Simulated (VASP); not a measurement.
Wanted: the native input for a VASP 6.6.1 run.

* Task: single point
* Functional: LDA
* Potentials or basis: VASP PAW LDA potentials, release 64 (H, Cl)
* Cutoff: 520 eV
* k mesh: 8 × 8 × 8
* Occupations: gaussian, width 0.05 eV
* Spin: no spin polarisation
* Dipole correction: no
* Further INCAR settings: ALGO = Normal; EDIFF = 1e-06; NBANDS = 11

The structure of HCl lies in POSCAR:

```
HCl
1.0
   -2.1253690000      2.8741810000      2.1719040000
    2.1253690000     -2.8741810000      2.1719040000
    2.1253690000      2.8741810000     -2.1719040000
H Cl
1 1
Direct
    0.6865240000      0.6865240000      0.0000000000
    0.9814760000      0.9814760000      0.0000000000
```

The cell comes from a database or a generator and needn't be the stable form of this composition.

These files were run (other wordings do the same):

INCAR

```
PREC = Accurate ; ENCUT = 520
EDIFF = 1E-6 ; ISMEAR = 0
SIGMA = 0.05 ; LREAL = False
LASPH = True ; NELM = 100
ALGO = Normal ; ISIF = 2
LWAVE = False ; LCHARG = True
LELF = True ; LVHAR = True
NBANDS = 11
```

KPOINTS

```
Automatic mesh
0
Gamma
  8 8 8
```

Potentials or basis: VASP PAW LDA potentials, release 64 (H, Cl).

Command:

```sh
$ cat potpaw_LDA.64/H/POTCAR potpaw_LDA.64/Cl/POTCAR > POTCAR
$ mpirun -np 1 vasp_std > vasp.out
```

Results of the run:

| Property | Result |
| --- | --- |
| Pressure | -0.4 GPa |
| Largest force | 0.373 eV/Å |
| Band gap on the k mesh | 4.83 eV, direct |

It took 17 s on 1 thread of Intel(R) Xeon(R) 6975P-C (Granite Rapids), on a shared host, peak memory 0.17 GiB.
